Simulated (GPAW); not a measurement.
TePb:

```
Pb Te
1.0
     4.00229    0.00000    0.00000
     0.00000    4.00229    0.00000
     0.00000    0.00000    4.00229
Pb Te
1 1
Direct
  0.00000 0.00000 0.00000
  0.50000 0.50000 0.50000
```

Measurements of this composition are mostly on another form, of space group No. 225.

```yaml
Program: GPAW 26.7.0
Task: relaxation of cell and atoms
Functional: revPBE
Dispersion: D3(BJ)
Potentials_or_basis: the program's PAW data sets (release 1.2.1) made for this functional
Cutoff: 600 eV
Basis: pw
k_mesh: 7 × 7 × 7
Occupations: fermi-dirac, width 0.05 eV
Spin: no spin polarisation
```

At the start: pressure -2.0 GPa; volume 32.05 Å³/atom.

How do energy, volume and symmetry change on relaxing?

Over 14 steps the energy falls by 19.8 meV/atom and the volume is 29.68 Å³/atom (-7.4 %); space group Pm-3m (No. 221, to 0.05 Å).

The path:
```tsv
step	energy change (eV)	largest force (eV/Å)	pressure (GPa)	volume (Å³)
1	0.0000	0.0000	-2.04	64.11
2	-0.0050	0.0000	-2.21	63.72
3	-0.0157	0.0000	-2.11	62.92
4	-0.0288	0.0000	-1.54	61.74
5	-0.0382	0.0000	-0.64	60.31
6	-0.0386	0.0000	0.44	58.81
7	-0.0387	0.0000	0.43	58.83
8	-0.0388	0.0000	0.40	58.86
9	-0.0389	0.0000	0.36	58.91
10	-0.0391	0.0000	0.31	58.98
11	-0.0393	0.0000	0.25	59.06
12	-0.0394	0.0000	0.19	59.15
13	-0.0396	0.0000	0.11	59.25
14	-0.0397	0.0000	0.03	59.36
```

Final structure:
```xyz
2
Lattice="3.9008 0.0000 0.0000 0.0000 3.9008 0.0000 0.0000 0.0000 3.9008" Properties=species:S:1:pos:R:3 pbc="T T T"
Pb    0.0000    0.0000    0.0000
Te    1.9504    1.9504    1.9504
```

Caveat: the real-space grid changes only in steps as the cell moves; pairwise dispersion overbinds metals, which lowers pressure and volume.

Run time: the revPBE+D3(BJ) cell relaxation behind this (2 atoms in its input) took 2.7 min of wall time on one thread of Arm Neoverse V1. The host was shared with other jobs.
